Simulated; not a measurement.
AuCN (P6mm), stationary points along a deformation path

Theory: DFT r2SCAN, scalar-relativistic, plane waves, PAW. The runs took a 500 eV cutoff, a Γ-centred 9×9×6 mesh and Gaussian smearing (0.05 eV). Spin–orbit coupling is left out, which can shift energies with elements as heavy as these. No spin polarisation. Energies are free energies at this smearing, counted from the undisturbed cell; pressure is positive in compression.

Zero of the scan (as given, not relaxed at this level; it stands at -3.5 GPa, and it needn't be the usual structure):

```yaml
crystal:
  lattice:
    - [3.66158, 0.00000, 0.00000]
    - [-1.83079, 3.17102, 0.00000]
    - [0.00000, 0.00000, 5.11346]
  atoms:
    - { symbol: C, position: [0.00000, 0.00000, 0.39928] }
    - { symbol: Au, position: [0.00000, 0.00000, 0.01914] }
    - { symbol: N, position: [0.00000, 0.00000, 0.62758] }
```

At fixed volume and fractional coordinates, lengths along (0.000, 0.000, 1.000) are scaled against those across it; ρ is that ratio over its starting value. V = 19.791 Å³/atom. Δσ is the stress along the axis less the mean stress across it (compression positive).

```
    ρ  ΔE (meV/atom)  Δσ (GPa) space group
0.850          657.5    118.22         P6mm
0.920          128.4     47.52         P6mm
1.000            0.0     -7.00         P6mm
1.100          231.4    -48.69         P6mm
1.200          669.7    -71.54         P6mm
```

Q: How does the stress give the slope of the energy, and where is the energy stationary?

A: Along the path d ln(length) is 2/3 d ln ρ on the axis and −1/3 d ln ρ across it, so dE/d ln ρ = −(2/3) V Δσ: the energy falls with ρ where Δσ is positive. Δσ vanishes or changes sign between ρ = 0.920 and 1.000, a minimum (near 0.99 by linear interpolation). Pairs of stationary points between two samples would go unseen, and could change a minimum read from distant neighbours into a maximum.

Q: Integrate that slope from ρ = 1 to 1.200 by the trapezoid rule.

A: With V/N in Å³ and 1 eV/Å³ = 160.2 GPa the slopes at ρ = 1.000, 1.100, 1.200 are 576, 4010, 5891 meV/atom per unit of ln ρ. The steps add 218.6 + 430.7 = 649.3 meV/atom, against 669.7 from the energies; the trapezoid rule misses the curvature of the slope within each step.

Forces appear on the atoms along this scan, and letting them relax would lower the energy and soften the response.

Cost: 5 of the runs behind this (r2SCAN single point; inputs of 3 atoms) took 12 to 14 s of wall time each (median 13 s), on one thread (processor not recorded). Launch command: `dft run input.yaml --threads 1 --pin off --max-ram 1228MiB --backend cpu --events-out ev --progress --plain --runs-dir out`. The program was a development build.
